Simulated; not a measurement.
# YSb: the effect of functional

YSb:

```
Sb Y
1.0
     0.00000    3.11550    3.11550
     3.11550    0.00000    3.11550
     3.11550    3.11550    0.00000
Sb Y
1 1
Direct
  0.00000 0.00000 0.00000
  0.50000 0.50000 0.50000
```

The cell isn't the ideal one: volume scaled by 1.02.

Alike in all runs:

| Property | Result |
| --- | --- |
| Program | unnamed code |
| Task | single point |
| Potentials or basis | built-in PAW |
| k mesh | 8 × 8 × 8 |
| Occupations | fermi-dirac, width 0.05 eV |
| Spin | no spin polarisation |

Task: One run gave: pressure -0.6 GPa. Which functional did it use?
A. LDA
B. PBEsol
C. r2SCAN

Result: C.

```tsv
functional	cutoff	pressure (GPa)
LDA	420 eV (not typed: the program's choice for these potentials)	-4.9
PBEsol	420 eV (not typed: the program's choice for these potentials)	-3.2
r2SCAN	500 eV (not typed: the program's choice for these potentials)	-0.6
```

Caveats: the PAW data sets come from PBE, with cores solved anew for the run's functional, which leaves a small shift of forces and pressure.

Time and hardware: 3 timed runs behind this (inputs of 2 atoms) needed 0.63 to 3.1 s of wall time each, on 1 to 2 threads of Intel Xeon 6975P-C (Granite Rapids) or Intel Xeon at 2.3 GHz. The hosts were shared, and the program was a development build.
